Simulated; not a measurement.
# Au: the effect of functional

Au:

```
Au
1.0
    -1.62344    1.62344    1.62344
     1.62344   -1.62344    1.62344
     1.62344    1.62344   -1.62344
Au
1
Direct
  0.00000 0.00000 0.00000
```

This isn't the form of Au at room conditions, which is fcc.

The cell isn't the ideal one: volume scaled by 0.94.

Alike in all runs:

```yaml
Program: an electronic-structure code
Task: single point
Potentials_or_basis: all-electron LAPW, scalar-relativistic
Cutoff: 263 eV (chosen from the basis error)
Basis_error_allowed: 0.001 eV/atom
k_mesh: 11 × 11 × 11
Occupations: fermi-dirac, width 0.05 eV
Spin: no spin polarisation
```

Problem. One run gave: pressure 5.1 GPa. Which functional did it use?
A. LDA
B. r2SCAN
C. PBEsol

Solution. B.

| functional | pressure (GPa) |
| --- | --- |
| LDA | -4.9 |
| PBEsol | -0.3 |
| r2SCAN | 5.1 |

Wall time of the runs: LDA single point, 5.8 s; PBEsol single point, 6.6 s; r2SCAN single point, 9.8 s. They ran on one thread of Arm Neoverse V2. The times give a sense of scale, and aren't a controlled comparison. The hosts were shared, and the program was a development build.
